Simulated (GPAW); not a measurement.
# TaC (Fm-3m) in GPAW: notebook

One crystal, TaC, is run at these levels: LDA, PBEsol, RPBE; tasks: band structure.

All numbers are computed with GPAW 26.7.0; they aren't measurements. Logs are shortened: lines on timing, memory, paths and dates and some standing lists are left out, and cuts for length are marked. The log counts tension as positive stress, the text compression.

**1. The crystal as given**

It takes space group Fm-3m (No. 225, cubic). Conventional cell: a = 4.446 Å, b = 4.446 Å, c = 4.446 Å, α = 90.00°, β = 90.00°, γ = 90.00°. Ta (site symmetry m-3m) is surrounded by 6 C at 2.22 Å. C (site symmetry m-3m) is surrounded by 6 Ta at 2.22 Å.

**2. Band structure, LDA**

The input, run.py:

```python
from ase.dft.bandgap import bandgap
from ase.io import read, write
from ase.units import GPa
from gpaw import GPAW, PW

atoms = read('TaC.xyz')

calc = GPAW(mode=PW(800),
            xc='LDA',
            kpts={'size': (10, 10, 10), 'gamma': True},
            occupations={'name': 'fermi-dirac', 'width': 0.05},
            nbands=19,
            convergence={'density': 1e-05, 'energy': 1e-05},
            maxiter=150,
            txt='gpaw.txt')
atoms.calc = calc
energy = atoms.get_potential_energy()
forces = atoms.get_forces()
stress = atoms.get_stress()
calc.write('gs.gpw')
write('result.traj', atoms)
print(f'Energy: {energy:.6f} eV')
print('Forces (eV/A):')
print(forces.round(4))
print('Stress (GPa):', (stress / GPa).round(3))
print('Fermi level:', round(calc.get_fermi_level(), 4), 'eV')
print(f'Gap: {bandgap(calc)[0]:.4f} eV, direct: {bandgap(calc, direct=True)[0]:.4f} eV')

path = atoms.cell.bandpath('GXWKGLUWLK,UX', npoints=60, eps=1e-4)
bs_calc = calc.fixed_density(kpts=path, symmetry='off', nbands=28,
                             convergence={'bands': 'CBM+6.0', 'eigenstates': 1e-6}, txt='bands.txt')
bs = bs_calc.band_structure()
bs.write('bs.json')
print(f'Gap on the path: {bandgap(bs_calc)[0]:.4f} eV')
```

The input, TaC.xyz:

```xyz
2
Lattice="0.0000000000 2.2230000000 2.2230000000 2.2230000000 0.0000000000 2.2230000000 2.2230000000 2.2230000000 0.0000000000" Properties=species:S:1:pos:R:3 pbc="T T T"
Ta     0.0000000000      0.0000000000      0.0000000000
C      2.2230000000      2.2230000000      2.2230000000
```

Potentials or basis: the program's PAW data sets (release 1.2.1) made for this functional, pw.

Run with:

```
$ OMP_NUM_THREADS=1 python run.py
```

gpaw.txt:

```text
__  _  _
 | _ |_)|_||  |
 |__||  | ||/\| - 26.7.0

Input parameters:
  mode=PW(ecut=800.0),
  convergence={'density': 1e-05, 'energy': 1e-05},
  kpts=MonkhorstPack(size=(10, 10, 10), gamma=True),
  maxiter=150,
  nbands=19,
  occupations=Occupations(name='fermi-dirac', width=0.05),
  xc=XC(name='LDA')

Diagonalizing LCAO Hamiltonian
Converting LCAO to pw mode

              C

       Ta

Atoms  # Å, Bohr magnetons
|   | symbol |        x |        y |        z |    initial magnetic moments |
|---|--------|----------|----------|----------|-----------------------------|
| 0 |     Ta | 0.000000 | 0.000000 | 0.000000 | ( 0.0000,  0.0000,  0.0000) |
| 1 |      C | 2.223000 | 2.223000 | 2.223000 | ( 0.0000,  0.0000,  0.0000) |

Unit cell  # Å
| periodic |        x |        y |        z |  lengths |    angles |
|----------|----------|----------|----------|----------|-----------|
|      yes | 0.000000 | 2.223000 | 2.223000 | 3.143797 | 60.000000 |
|      yes | 2.223000 | 0.000000 | 2.223000 | 3.143797 | 60.000000 |
|      yes | 2.223000 | 2.223000 | 0.000000 | 3.143797 | 60.000000 |

Number of symmetries: 48
Symmetry operations  # r_c * U_cc + t_c -> r_c
|    | kind |            matrix            |
|----|------|------------------------------|
|  0 |  σ   |  1, 0, 0,  1, 0,-1,  1,-1, 0 |
|  1 |  C2  |  1, 0, 0,  1,-1, 0,  1, 0,-1 |
|  2 |  E   |  1, 0, 0,  0, 1, 0,  0, 0, 1 |
|  3 |  σ   |  1, 0, 0,  0, 0, 1,  0, 1, 0 |
|  4 |  C4  |  1, 0,-1,  1, 0, 0,  1,-1, 0 |
|  5 |  S6  |  1, 0,-1,  1,-1, 0,  1, 0, 0 |
|  6 |  σ   |  1, 0,-1,  0, 1,-1,  0, 0,-1 |
|  7 |  C3  |  1, 0,-1,  0, 0,-1,  0, 1,-1 |
|  8 |  S6  |  1,-1, 0,  1, 0, 0,  1, 0,-1 |
|  9 |  C4  |  1,-1, 0,  1, 0,-1,  1, 0, 0 |
| 10 |  C3  |  1,-1, 0,  0,-1, 1,  0,-1, 0 |
| 11 |  σ   |  1,-1, 0,  0,-1, 0,  0,-1, 1 |
| 12 |  σ   |  0, 1, 0,  1, 0, 0,  0, 0, 1 |
| 13 |  C4  |  0, 1, 0,  0, 1,-1, -1, 1, 0 |
| 14 |  C3  |  0, 1, 0,  0, 0, 1,  1, 0, 0 |
| 15 |  S6  |  0, 1, 0, -1, 1, 0,  0, 1,-1 |
| 16 |  C2  |  0, 1,-1,  1, 0,-1,  0, 0,-1 |
| 17 |  σ   |  0, 1,-1,  0, 1, 0, -1, 1, 0 |
| 18 |  S4  |  0, 1,-1,  0, 0,-1,  1, 0,-1 |
| 19 |  C4  |  0, 1,-1, -1, 1, 0,  0, 1, 0 |
| 20 |  C3  |  0, 0, 1,  1, 0, 0,  0, 1, 0 |
| 21 |  σ   |  0, 0, 1,  0, 1, 0,  1, 0, 0 |
| 22 |  S6  |  0, 0, 1,  0,-1, 1, -1, 0, 1 |
| 23 |  C4  |  0, 0, 1, -1, 0, 1,  0,-1, 1 |
| 24 |  S4  |  0, 0,-1,  1, 0,-1,  0, 1,-1 |
| 25 |  C3  |  0, 0,-1,  0, 1,-1,  1, 0,-1 |
| 26 |  C2  |  0, 0,-1,  0,-1, 0, -1, 0, 0 |
| 27 |  S6  |  0, 0,-1, -1, 0, 0,  0,-1, 0 |
| 28 |  S4  |  0,-1, 1,  1,-1, 0,  0,-1, 0 |
| 29 |  C4  |  0,-1, 1,  0, 0, 1, -1, 0, 1 |
| 30 |  C2  |  0,-1, 1,  0,-1, 0,  1,-1, 0 |
| 31 |  σ   |  0,-1, 1, -1, 0, 1,  0, 0, 1 |
| 32 |  C3  |  0,-1, 0,  1,-1, 0,  0,-1, 1 |
| 33 |  S6  |  0,-1, 0,  0, 0,-1, -1, 0, 0 |
| 34 |  S4  |  0,-1, 0,  0,-1, 1,  1,-1, 0 |
| 35 |  C2  |  0,-1, 0, -1, 0, 0,  0, 0,-1 |
| 36 |  C2  | -1, 1, 0,  0, 1, 0,  0, 1,-1 |
| 37 |  S6  | -1, 1, 0,  0, 1,-1,  0, 1, 0 |
| 38 |  S4  | -1, 1, 0, -1, 0, 1, -1, 0, 0 |
| 39 |  C3  | -1, 1, 0, -1, 0, 0, -1, 0, 1 |
| 40 |  S6  | -1, 0, 1,  0, 0, 1,  0,-1, 1 |
| 41 |  C2  | -1, 0, 1,  0,-1, 1,  0, 0, 1 |
| 42 |  C3  | -1, 0, 1, -1, 1, 0, -1, 0, 0 |
| 43 |  S4  | -1, 0, 1, -1, 0, 0, -1, 1, 0 |
| 44 |  C2  | -1, 0, 0,  0, 0,-1,  0,-1, 0 |
| 45 |  i   | -1, 0, 0,  0,-1, 0,  0, 0,-1 |
| 46 |  σ   | -1, 0, 0, -1, 1, 0, -1, 0, 1 |
| 47 |  C2  | -1, 0, 0, -1, 0, 1, -1, 1, 0 |

BZ-sampling:
  Number of BZ points: 1000
  Number of IBZ points: 47

  Monkhorst-Pack size: [10, 10, 10]
  Monkhorst-Pack shift: [0.05, 0.05, 0.05]

K-points  # in reciprocal-cell coordinates
|     |                                coordinates |     weight |
|-----|--------------------------------------------|------------|
|   0 | (  0.00000000,   0.00000000,   0.00000000) | 0.00100000 |
|   1 | (  0.10000000,   0.10000000,   0.00000000) | 0.00600000 |
|   2 | (  0.10000000,   0.10000000,   0.10000000) | 0.00800000 |
|   3 | (  0.20000000,   0.10000000,   0.10000000) | 0.01200000 |
|   4 | (  0.20000000,   0.20000000,   0.00000000) | 0.00600000 |
|   5 | (  0.20000000,   0.20000000,   0.10000000) | 0.02400000 |
|   6 | (  0.20000000,   0.20000000,   0.20000000) | 0.00800000 |
|   7 | (  0.30000000,   0.20000000,   0.10000000) | 0.02400000 |
|   8 | (  0.30000000,   0.20000000,   0.20000000) | 0.02400000 |
|   9 | (  0.30000000,   0.30000000,   0.00000000) | 0.00600000 |
| ... |                                            |            |
|  46 | (  0.50000000,   0.50000000,   0.50000000) | 0.00400000 |

Plane wave coefficients: 1158
Cutoff: 800.0 eV

Spin-components: 1 (collinear spins)
Bands:           19
Projectors:      11
Spin-degeneracy: 2
Datatype:        complex128

Parallelization:
  kpt:    1
  domain: 1
  band:   1

Density:
  Valence electrons: 17.0
  Components: 1
  Grid points: [21 21 21]
  Charge: 0.0  # |e|

Potential:
  Grid points: [21 21 21]

species:
  Ta:
    name:    Tantalum
    Z:       73.0
    valence: 13
    core:    60
    charge:  0.0  # [|e|]
    compensation charges:
      type: gauss
      rc: 0.42  # [Å]
      lmax: 2
    cutoffs:
      filter: 2.36  # [Å]
      core: 3.45  # [Å]
    projectors
    | kind |    occ | energy [eV] | rcut [Å] |
    |------|--------|-------------|----------|
    |   5s |  2.000 |     -72.979 |    1.365 |
    |   6s |  2.000 |      -5.599 |    1.365 |
    |   5p |  6.000 |     -39.590 |    1.349 |
    |   6p |  0.000 |      -1.483 |    1.349 |
    |   5d |  3.000 |      -3.794 |    1.307 |
    |    d |        |      23.417 |    1.307 |

    Using partial waves for Ta as LCAO basis

  C:
    name:    Carbon
    Z:       6.0
    valence: 4
    core:    2
    charge:  0.0  # [|e|]
    compensation charges:
      type: gauss
      rc: 0.20  # [Å]
      lmax: 2
    cutoffs:
      filter: 1.14  # [Å]
      core: 1.14  # [Å]
    projectors
    | kind |    occ | energy [eV] | rcut [Å] |
    |------|--------|-------------|----------|
    |   2s |  2.000 |     -13.639 |    0.635 |
    |   2p |  2.000 |      -5.414 |    0.635 |
    |    s |        |      13.573 |    0.635 |
    |    p |        |      21.797 |    0.635 |
    |    d |        |       0.000 |    0.635 |

    Using partial waves for C as LCAO basis

Reference energy: -424941.122119  # eV

eigensolver:
  PPCG
  Converge bands: occupied
  niter=2

density mixing:
  MSR1-Mixer
  Pratt-step length: 0.05
  Maximum mixing coefficient: 0.75
  Old densities: 10
  SVD Regularization: 0.005
  Good broyden scale: 1.0
  Trust region scale: 1.0
  Backstep threshold: 4.0
  History deletion threshold: 6.0
  Fourier metric: weight=20.0, sigma=0.015

occupation numbers:
  Fermi-Dirac:
    width: 0.0500  # eV

poisson solver:
  ecut: 6400.0  # eV

xc functional:
  name: None

convergence criteria:
- Maximum integral of absolute [dens]ity change: 1e-05 electrons / valence electron
- Maximum [total energy] change in last 3 cyles: 1e-05 eV / valence electron
- Maximum integral of absolute [eigenst]ate change: 4e-08 eV^2 / valence electron
maximum number of iterations: 150

SCF iterations
|iter     | |      energy | eigst |  dens |
|---------|-|-------------|-------|-------|
|iter:   1| |  -24.523835 | +0.05 |       |
|iter:   2| |  -23.919536 | -2.57 | -0.85 |
|iter:   3| |  -22.470419 | -1.48 | -0.91 |
|iter:   4| |  -22.473869 | -3.16 | -1.71 |
|iter:   5| |  -22.479320 | -3.53 | -1.94 |
|iter:   6| |  -22.479251 | -5.40 | -3.04 |
|iter:   7| |  -22.479250c| -7.00 | -3.68 |
|iter:   8| |  -22.479251c| -8.04c| -4.21 |
|iter:   9| |  -22.479251c| -9.27c| -5.43c|

Converged in 9 steps
Energy contributions relative to reference atoms: (reference = -424941.122119)

Energy contributions:
  Kinetic:          17.548940
  Coulomb:         -18.523231
  Zero:             -0.220763
  External:          0.000000
  Xc:              -21.283055
  Entropy:          -0.002285
  Spinorbit:         0.000000
  ----------------------------
  Free energy:     -22.480393
  Extrapolated:    -22.479251

dipole moment: (-16.002898, -16.002898, -16.002898)  # |e|*Ang

Fermi level: 13.801
Eigenvalues  # (at kpt = [0.000, 0.000, 0.000])
| band index |      eig [eV] | occ [0-2] |
|------------|---------------|-----------|
|          0 |       -54.659 |     2.000 |
|        ... |               |           |
|          3 |       -21.128 |     2.000 |
|          4 |        -0.773 |     2.000 |
|          5 |        12.511 |     2.000 |
|          6 |        12.511 |     2.000 |
|          7 |        12.511 |     2.000 |
|          8 |        13.412 |     1.999 |
[... 8 lines left out ...]
|         17 |        38.002 |     0.000 |
|         18 |        40.392 |     0.000 |

No gap
No difference between direct/indirect transitions

Forces  # eV/Ang
|       x |        y |       z |
|---------|----------|---------|
| 0.00000 | -0.00000 | 0.00000 |  # Ta   0
| 0.00000 |  0.00000 | 0.00000 |  # C    1

Stress tensor  # eV/Ang^3
|         x |         y |         z |
|-----------|-----------|-----------|
|  0.052192 | -0.000000 | -0.000000 |
| -0.000000 |  0.052192 |  0.000000 |
| -0.000000 |  0.000000 |  0.052192 |

# Writing to gs.gpw (mode='')
```

It took 38 s on 1 thread of Arm Neoverse V1, shared host; peak memory 0.23 GiB.

Results:

- Free energy: -22.4804 eV
- Pressure: -8.4 GPa
- Band gap along the path: none (metal or under the smearing width)

Levels at the corners of the path, in eV from the Fermi level:
| point | band 6 | band 7 | band 8 | band 9 | band 10 | band 11 |
| --- | --- | --- | --- | --- | --- | --- |
| Γ | -1.29 | -1.29 | -1.29 | -0.39 | -0.39 | -0.39 |
| X | -4.49 | -4.45 | -1.64 | -1.64 | 2.68 | 4.14 |
| W | -5.20 | -4.87 | -4.87 | 1.69 | 1.69 | 4.15 |
| K | -5.79 | -4.75 | -3.74 | -0.54 | 3.20 | 4.05 |
| Γ | -1.29 | -1.29 | -1.29 | -0.39 | -0.39 | -0.39 |
| L | -8.63 | -5.40 | -5.40 | 2.77 | 2.77 | 3.77 |
| U | -5.79 | -4.75 | -3.74 | -0.54 | 3.20 | 4.05 |
| W | -5.20 | -4.87 | -4.87 | 1.69 | 1.69 | 4.15 |
| L | -8.63 | -5.40 | -5.40 | 2.77 | 2.77 | 3.77 |
| K | -5.79 | -4.75 | -3.74 | -0.54 | 3.20 | 4.05 |
| U | -5.79 | -4.75 | -3.74 | -0.54 | 3.20 | 4.05 |
| X | -4.49 | -4.45 | -1.64 | -1.64 | 2.68 | 4.14 |

Caveat: spin-orbit coupling is left out, which moves the levels of the heavy elements.

**3. Band structure, PBEsol**

Changes to run.py since step 2:

```diff
@@ -1,10 +1,19 @@
+from ase import Atoms
 from ase.dft.bandgap import bandgap
-from ase.io import read, write
+from ase.io import write
 from ase.units import GPa
-from gpaw import GPAW, PW
+from gpaw import GPAW, PW, setup_paths
 
-atoms = read('TaC.xyz')
+setup_paths.insert(0, '.')
+
+atoms = Atoms(['Ta', 'C'],
+              cell=[[0.0, 2.223, 2.223],
+                    [2.223, 0.0, 2.223],
+                    [2.223, 2.223, 0.0]],
+              scaled_positions=[[0.0, 0.0, 0.0],
+                                [0.5, 0.5, 0.5]],
+              pbc=True)
 
 calc = GPAW(mode=PW(800),
-            xc='LDA',
+            xc='PBEsol',
             kpts={'size': (10, 10, 10), 'gamma': True},
```

Potentials or basis: PAW data sets generated in the run's folder for this functional, pw.

Run with:

```
$ gpaw-setup -f PBEsol C Ta
$ OMP_NUM_THREADS=1 python run.py
```

Wall time 43 s (1 thread of Arm Neoverse V1, shared host); peak memory 0.23 GiB.

Results (log left out):

```
Free energy             : -21.6054 eV
Pressure                : -1.1 GPa
Band gap along the path : none (metal or under the smearing width)
```

Levels at the corners of the path, in eV from the Fermi level:
```
point  band 5  band 6  band 7  band 8  band 9  band 10  band 11  band 12
    Γ  -14.71   -1.29   -1.29   -1.29   -0.39    -0.39    -0.39     0.72
    X  -12.60   -4.54   -4.53   -1.68   -1.68     2.70     4.18     4.18
    W  -11.69   -5.23   -4.93   -4.93    1.69     1.69     4.19     5.08
    K  -11.81   -5.85   -4.82   -3.76   -0.55     3.23     4.09     6.41
    Γ  -14.71   -1.29   -1.29   -1.29   -0.39    -0.39    -0.39     0.72
    L  -10.22   -8.69   -5.42   -5.42    2.80     2.80     3.80     5.43
    U  -11.81   -5.85   -4.82   -3.76   -0.55     3.23     4.09     6.41
    W  -11.69   -5.23   -4.93   -4.93    1.69     1.69     4.19     5.08
    L  -10.22   -8.69   -5.42   -5.42    2.80     2.80     3.80     5.43
    K  -11.81   -5.85   -4.82   -3.76   -0.55     3.23     4.09     6.41
    U  -11.81   -5.85   -4.82   -3.76   -0.55     3.23     4.09     6.41
    X  -12.60   -4.54   -4.53   -1.68   -1.68     2.70     4.18     4.18
```

Caveat: spin-orbit coupling is left out, which moves the levels of the heavy elements.

**4. Band structure, PBEsol, spin-orbit coupling, no magnetisation**

Changes to run.py since step 3:

```diff
@@ -1 +1,2 @@
+import numpy as np
 from ase import Atoms
@@ -3,4 +4,6 @@
 from ase.io import write
-from ase.units import GPa
+from ase.units import Bohr, GPa
 from gpaw import GPAW, PW, setup_paths
+from gpaw.elf import elf_from_dft_calculation
+from gpaw.spinorbit import soc_eigenstates
 
@@ -18,3 +21,3 @@
             xc='PBEsol',
-            kpts={'size': (10, 10, 10), 'gamma': True},
+            kpts={'size': (7, 7, 7), 'gamma': True},
             occupations={'name': 'fermi-dirac', 'width': 0.05},
@@ -37,2 +40,7 @@
 
+# fields on the real-space grid
+write('density.cube', atoms, data=calc.get_pseudo_density() * Bohr**3)
+write('potential.cube', atoms, data=calc.get_electrostatic_potential())
+write('elf.cube', atoms, data=elf_from_dft_calculation(calc).data)
+
 path = atoms.cell.bandpath('GXWKGLUWLK,UX', npoints=60, eps=1e-4)
@@ -43 +51,7 @@
 print(f'Gap on the path: {bandgap(bs_calc)[0]:.4f} eV')
+
+soc = soc_eigenstates(bs_calc, theta=0, phi=0)
+np.savetxt('soc_bands.dat', soc.eigenvalues(), fmt='%.4f')
+mesh = soc_eigenstates('gs.gpw', theta=0, phi=0)
+np.savetxt('soc_mesh.dat', mesh.eigenvalues(), fmt='%.4f')
+print('Fermi level with spin-orbit coupling:', round(mesh.fermi_level, 4), 'eV')
```

Run with:

```
$ gpaw-setup -f PBEsol C Ta
$ OMP_NUM_THREADS=1 python run.py
```

Wall time 33 s (1 thread of Arm Neoverse V1, shared host); peak memory 0.24 GiB.

The run converged. Its results:

* Free energy: -21.5999 eV
* Pressure: -1.1 GPa
* Band gap along the path: none (metal or under the smearing width)

Levels at the corners of the path, in eV from the Fermi level:
```csv
point,band 14,band 15,band 16,band 17,band 18,band 19
Γ,-1.47,-1.09,-1.09,-0.58,-0.58,-0.29
X,-4.56,-1.80,-1.80,-1.32,-1.32,2.64
W,-5.25,-4.53,-4.53,1.68,1.68,1.68
K,-4.75,-3.69,-3.69,-0.56,-0.56,3.14
Γ,-1.47,-1.09,-1.09,-0.58,-0.58,-0.29
L,-5.50,-5.37,-5.37,2.71,2.71,2.75
U,-4.75,-3.69,-3.69,-0.56,-0.56,3.14
W,-5.25,-4.53,-4.53,1.68,1.68,1.68
L,-5.50,-5.37,-5.37,2.71,2.71,2.75
K,-4.75,-3.69,-3.69,-0.56,-0.56,3.14
U,-4.75,-3.69,-3.69,-0.56,-0.56,3.14
X,-4.56,-1.80,-1.80,-1.32,-1.32,2.64
```

Caveat: spin-orbit coupling was added after a scalar SCF, so levels and gaps hold it while energy, forces, pressure and moments don't; this program's spin-orbit splittings come out too wide for heavy elements.

**5. Band structure, RPBE**

Changes to run.py since step 4:

```diff
@@ -1,2 +1 @@
-import numpy as np
 from ase import Atoms
@@ -5,7 +4,4 @@
 from ase.units import Bohr, GPa
-from gpaw import GPAW, PW, setup_paths
+from gpaw import GPAW, PW
 from gpaw.elf import elf_from_dft_calculation
-from gpaw.spinorbit import soc_eigenstates
-
-setup_paths.insert(0, '.')
 
@@ -20,4 +16,4 @@
 calc = GPAW(mode=PW(800),
-            xc='PBEsol',
-            kpts={'size': (7, 7, 7), 'gamma': True},
+            xc='RPBE',
+            kpts={'size': (10, 10, 10), 'gamma': True},
             occupations={'name': 'fermi-dirac', 'width': 0.05},
@@ -45,3 +41,3 @@
 
-path = atoms.cell.bandpath('GXWKGLUWLK,UX', npoints=60, eps=1e-4)
+path = atoms.cell.bandpath('GXWKGLUWLK,UX', npoints=100, eps=1e-4)
 bs_calc = calc.fixed_density(kpts=path, symmetry='off', nbands=28,
@@ -51,7 +47 @@
 print(f'Gap on the path: {bandgap(bs_calc)[0]:.4f} eV')
-
-soc = soc_eigenstates(bs_calc, theta=0, phi=0)
-np.savetxt('soc_bands.dat', soc.eigenvalues(), fmt='%.4f')
-mesh = soc_eigenstates('gs.gpw', theta=0, phi=0)
-np.savetxt('soc_mesh.dat', mesh.eigenvalues(), fmt='%.4f')
-print('Fermi level with spin-orbit coupling:', round(mesh.fermi_level, 4), 'eV')
```

Potentials or basis: the program's PAW data sets (release 1.2.1) made for this functional, pw.

Run with:

```
$ OMP_NUM_THREADS=1 python run.py
```

Run time: 50 s. Hardware: 1 thread of Arm Neoverse V1, shared host; peak memory 0.26 GiB.

The run converged. Its results:

```
Free energy             : -19.2781 eV
Pressure                : 12.3 GPa
Band gap along the path : none (metal or under the smearing width)
```

Levels at the corners of the path, in eV from the Fermi level:
```tsv
point	band 6	band 7	band 8	band 9	band 10	band 11
Γ	-1.29	-1.29	-1.29	-0.46	-0.46	-0.46
X	-4.61	-4.52	-1.75	-1.75	2.69	4.17
W	-5.26	-4.98	-4.98	1.67	1.67	4.18
K	-5.88	-4.88	-3.81	-0.57	3.22	4.07
Γ	-1.29	-1.29	-1.29	-0.46	-0.46	-0.46
L	-8.70	-5.45	-5.45	2.80	2.80	3.80
U	-5.88	-4.88	-3.81	-0.57	3.22	4.07
W	-5.26	-4.98	-4.98	1.67	1.67	4.18
L	-8.70	-5.45	-5.45	2.80	2.80	3.80
K	-5.88	-4.88	-3.81	-0.57	3.22	4.07
U	-5.88	-4.88	-3.81	-0.57	3.22	4.07
X	-4.61	-4.52	-1.75	-1.75	2.69	4.17
```

Caveat: spin-orbit coupling is left out, which moves the levels of the heavy elements.

**6. The runs side by side**

```csv
level,potentials or basis,spin,k mesh,band points,spin axis theta (degrees),spin axis phi (degrees),soc after scf,pressure (GPa)
LDA,"the program's PAW data sets (release 1.2.1) made for this functional, pw",off,10 × 10 × 10,60,-,-,-,-8.4
PBEsol,"PAW data sets generated in the run's folder for this functional, pw",off,10 × 10 × 10,60,-,-,-,-1.1
PBEsol,"PAW data sets generated in the run's folder for this functional, pw","SOC, no magnetisation",7 × 7 × 7,60,0,0,second variation,-1.1
RPBE,"the program's PAW data sets (release 1.2.1) made for this functional, pw",off,10 × 10 × 10,100,-,-,-,12.3
```

Alike in all rows: task band structure; cell as given; cutoff (eV) 800; smearing fermi-dirac 0.05 eV.

Caveats: spin-orbit coupling is left out, which moves the levels of the heavy elements (some runs); spin-orbit coupling was added after a scalar SCF, so levels and gaps hold it while energy, forces, pressure and moments don't (some runs); this program's spin-orbit splittings come out too wide for heavy elements (some runs).

Absolute energies hang on the potentials; compare differences alone.
